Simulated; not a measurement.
## ZnPt: one input, then a changed one

The cell is the one relaxed in the Materials Project (mp-894), not relaxed further here; entries there can be hypothetical. The listed cell was then made from it by scaling, straining or moving an atom.

First run: DFT, r2SCAN, PAW with the program's default frozen-core files, scalar-relativistic.

Command: `dft run input.yaml --threads 1 --pin off --max-ram 2048MiB --backend cpu --events-out ev --progress --plain --runs-dir out` The run took 17 s on 1 thread of Arm Neoverse V1 (shared host), peak memory 0.48 GiB.

```yaml
crystal:
  lattice:
    - [2.9067764344, 0.0, 0.0]
    - [0.0, 2.9067764344, 0.0]
    - [0.0, 0.0, 3.5631031604]
  atoms:
    - { symbol: Zn, position: [0.5, 0.5, 0.5] }
    - { symbol: Pt, position: [0.0, 0.0, 0.0] }
kpoints:
  mp_grid: { grid: [12, 12, 9] }
scf:
  occupations: { method: fermi_dirac, width: 0.05 }
hamiltonian:
  xc: r2scan
  pseudopotentials: { kind: paw }
output:
  forces: true
  stress: true
  eigenvalues: true
  efg: { contact_densities: true }
  write_density: true
  write_potential: true
  elf: true
  volumetric_format: npy
```

Result: converged; pressure -10.44 GPa; no gap on the k mesh; 8 SCF iterations.

Spin–orbit coupling is left out, though it moves levels of the heavy atoms by tenths of an eV or more.

The input is then changed:

```diff
@@ -10,8 +10,8 @@
   mp_grid: { grid: [12, 12, 9] }
 scf:
-  occupations: { method: fermi_dirac, width: 0.05 }
+  occupations: { method: methfessel_paxton, width: 0.005 }
 hamiltonian:
   xc: r2scan
-  pseudopotentials: { kind: paw }
+  pseudopotentials: { kind: nc }
 output:
   forces: true
@@ -19,7 +19,3 @@
   eigenvalues: true
   efg: { contact_densities: true }
-  write_density: true
-  write_potential: true
-  elf: true
-  volumetric_format: npy
```

Task: Predict the outcome of the changed run.

Result: It was refused before any iteration. The program says:
```
Error: output.efg without hamiltonian.pseudopotentials.kind: paw|paw_fr|all_electron or hamiltonian.pseudopotentials.kind: all_electron — the all-electron EFG reconstruction needs the PAW one-centre densities; drop the efg request, or set kind: paw (paw_fr under spin-orbit coupling) (under a functional that reads the kinetic-energy density, kind: paw is refused in some combinations and carries risks of its own in the rest: see hamiltonian.xc for the refusals and hamiltonian.pseudopotentials.kind for the risks, both in the input reference; kind: paw is refused beside gw.static_remainder)
```
